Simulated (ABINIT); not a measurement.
# TiSe2 in ABINIT: convergence with smearing width

The system is TiSe2.

```
CELL_PARAMETERS angstrom
3.53600 0.00000 0.00000
-1.76800 3.06227 0.00000
0.00000 0.00000 6.00400
ATOMIC_POSITIONS crystal
Se 0.66667 0.33333 0.74480
Se 0.33333 0.66667 0.25520
Ti 0.00000 0.00000 0.00000
```

| Quantity | Value |
| --- | --- |
| Program | ABINIT 10.8.3 (patched build) |
| Task | single point |
| Functional | PBEsol |
| Potentials or basis | JTH PAW PBE v2.0 |
| Cutoff | 408 eV |
| k mesh | 9 × 9 × 5 |
| Occupations | cold (ABINIT), width 0.272 eV |
| Spin | no spin polarisation |

These are the settings of the first run; the series varies smearing width, with any setting tied to it.

Hardware: 1 thread of Arm Neoverse V1, on a shared host.

**Question.** The values tried are 0.272 eV, 0.2 eV, 0.136 eV, 0.1 eV, 0.05 eV, 0.025 eV, 0.01 eV, loosest first. From which on does the largest force stay within 0.005 eV/Å of the tightest run that finished?

**Answer.** From 0.1 eV on.

```tsv
smearing width	energy less the tightest run (meV/atom)	largest force (eV/Å)	SCF cycles	CPU time (s)	peak memory (GiB)
0.272 eV	-0.47	0.078	13	44	0.13
0.2 eV	-0.34	0.081	13	43	0.13
0.136 eV	-0.28	0.077	13	44	0.13
0.1 eV	-0.20	0.074	13	43	0.13
0.05 eV	-0.06	0.073	14	46	0.13
0.025 eV	-0.02	0.072	13	43	0.13
0.01 eV	0.00	0.071	13	43	0.13
```

Against the tightest run, the energy stays within 1 meV/atom from 0.272 eV on. Narrower smearing needs a denser k mesh, so at a fixed mesh the narrowest width isn't the most accurate. The tightest run that finished is the yardstick and may itself not be fully converged.

Caveat, for the tightest run too: the PAW data sets were made with another functional, which shifts forces and pressure a little.
